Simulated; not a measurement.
Structure: AgBr (Fm-3m) from a database of computed structures, at its r2SCAN minimum. Space group Fm-3m (No. 225), cubic; a = 5.786 Å in the conventional setting, 24.21 Å³ an atom. Around Ag lie 6 Br at 2.89 Å; around Br lie 6 Ag at 2.89 Å. The runs used a cell of 4 atoms, 2 times the primitive one, so meshes, points and the kind of gap refer to a folded zone.

```
Ag Br
1.0
     4.09212    0.00000    0.04146
     0.00000    4.09190    0.00000
    -0.05767    0.00000    5.78353
Ag Br
2 2
Cartesian
  3.0257 3.0689 4.3686
  1.0087 1.0230 1.4564
  0.9797 1.0230 4.3480
  3.0547 3.0689 1.4770
```

5 runs of a PAW code on this cell differ in the functional (and in the settings that go with it). Levels are in eV from each run's valence top; v1 is the last filled band, c1 the first empty one.

Run A, mean stress +1.2 GPa (compression positive):
```
point     v4     v3     v2     v1    c1    c2
    Γ  -2.23  -1.85  -1.85  -1.85  0.68  1.65
    X  -2.31  -2.31  -2.23  -2.23  1.65  1.65
    P  -2.21  -2.21  -1.47  -1.47  3.76  3.76
    N   0.00   0.00   0.00   0.00  3.80  3.80
```

Run B, mean stress +8.9 GPa (compression positive):
```
point     v4     v3     v2     v1     c1     c2
    Γ  -2.65  -1.53  -1.53  -1.52   9.52  10.75
    X  -2.65  -2.65  -2.65  -2.65  10.75  10.75
    P  -3.21  -3.21  -1.72  -1.72  13.01  13.01
    N  -0.01  -0.01   0.00   0.00  12.06  12.06
```

Run C, mean stress -5.1 GPa (compression positive):
```
point     v4     v3     v2     v1    c1    c2
    Γ  -2.28  -1.85  -1.85  -1.85  0.38  1.39
    X  -2.36  -2.36  -2.28  -2.28  1.39  1.39
    P  -2.25  -2.25  -1.53  -1.53  3.57  3.57
    N   0.00   0.00   0.00   0.00  3.56  3.56
```

Run D, mean stress +0.9 GPa (compression positive):
```
point     v4     v3     v2     v1    c1    c2
    Γ  -2.71  -1.75  -1.75  -1.75  2.69  3.79
    X  -2.71  -2.71  -2.71  -2.71  3.79  3.79
    P  -2.60  -2.60  -1.59  -1.59  5.96  5.96
    N  -0.01  -0.01   0.00   0.00  5.72  5.72
```

Run E, mean stress 0.0 GPa (compression positive):
```
point     v4     v3     v2     v1    c1    c2
    Γ  -2.21  -1.91  -1.91  -1.91  1.29  2.24
    X  -2.33  -2.33  -2.21  -2.21  2.24  2.24
    P  -2.23  -2.23  -1.40  -1.40  4.29  4.29
    N   0.00   0.00   0.00   0.00  4.34  4.34
```

**Question.** Match the runs to LDA, PBE, r2SCAN, PBE0, Hartree-Fock.

**Answer.** A is PBE, B is Hartree-Fock, C is LDA, D is PBE0, E is r2SCAN. In order of the gap: LDA 0.38, PBE 0.68, r2SCAN 1.29, PBE0 2.69, Hartree-Fock 9.52 eV. The stress vanishes for r2SCAN, which relaxed the cell.

Calculated for a static, non-magnetic cell.

Spin-orbit coupling is left out.

The program warns that its thresholds are loose for a hybrid's stress.

The meshes of the hybrids are coarse, so their gaps aren't converged to the digits shown.

Timing: 7 timed runs behind this (inputs of 4 atoms) needed 10 s to 5.2 min of wall time each (median 51 s), on 2 threads of Arm Neoverse N1. Among them: LDA single point, 10 s; PBE band structure, 19 s; r2SCAN single point, 24 s; PBE relaxation, 51 s; r2SCAN relaxation, 74 s; PBE0 single point, 4 min. Launch command: `dft run input.yaml --threads 2 --pin off --max-ram 2211MiB --backend cpu --events-out ev --progress --plain --runs-dir out`. This isn't a like-for-like benchmark. The hosts were shared with other jobs. The program was a development build.
